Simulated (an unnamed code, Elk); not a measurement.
**Do two all-electron codes agree on KF?**

```
K F
1.0
     3.25895    0.00000    0.00000
     0.00000    3.25895    0.00000
     0.00000    0.00000    3.25895
K F
1 1
Direct
  0.00000 0.00000 0.00000
  0.50000 0.50000 0.50000
```

Atom numbers follow the list: K1, F2.

Conventional cell: a = 3.259 Å, b = 3.259 Å, c = 3.259 Å, α = 90.00°, β = 90.00°, γ = 90.00°. Around K (atom 1) lie 8 F at 2.82 Å. Around F (atom 2) lie 8 K at 2.82 Å.

The cell is the one relaxed in the Materials Project (mp-8454), not relaxed further here; entries there can be hypothetical.

Methods: DFT, PBE, all-electron LAPW, scalar-relativistic (unnamed code); DFT, PBE, all-electron APW+lo, Dirac cores, scalar-relativistic bands (Elk 11.2.3 with local patches).

For LAPW: a Γ-centred 9×9×9 k mesh, Fermi–Dirac smearing of 0.02 eV, basis error target 0.5 meV/atom, no spin polarisation. Elk uses a Γ-centred 7×7×7 k mesh, Fermi–Dirac smearing of 0.0136 eV, R·Kmax = 8 on the mean sphere radius, lmax = 10; local orbitals for empty d or f shells were added to the species files.

Levels are in eV from the valence-band top of each run, named by the unnamed code's filling and matched by band index.

Task: Give the gap or its absence and band levels at some symmetry points as each program finds them.

Result: Gap: 6.27 eV, indirect from M (0.5, 0.5, 0) to Γ (the direct gap is only 0.05 eV larger).
```csv
quantity,unnamed code,Elk,difference
band gap (eV),6.268,6.289,+0.021
"third level below zero at M (0.500, 0.500, 0.000)",-0.613,-0.611,+0.002
"third level below zero at Γ (0.000, 0.000, 0.000)",-0.051,-0.050,+0.001
"lowest empty level at Γ (0.000, 0.000, 0.000)",6.268,6.289,+0.021
"third level below zero at R (0.500, 0.500, 0.500)",-1.031,-1.028,+0.003
```

Task: How closely do the listed levels (all under 8 eV) agree, and where least?

Result: On average within 7 meV; the largest difference is 21 meV, for the lowest empty level at Γ (0.000, 0.000, 0.000). Mesh, smearing or basis can differ between the runs, so the differences give a measure of numerical error and don't rank the programs.

Wall time with 2 atoms in the input: unnamed code, 6.6 s on one thread (processor not recorded). Time covers all that its run computed. Some hosts were shared, and the unnamed code was a development build.
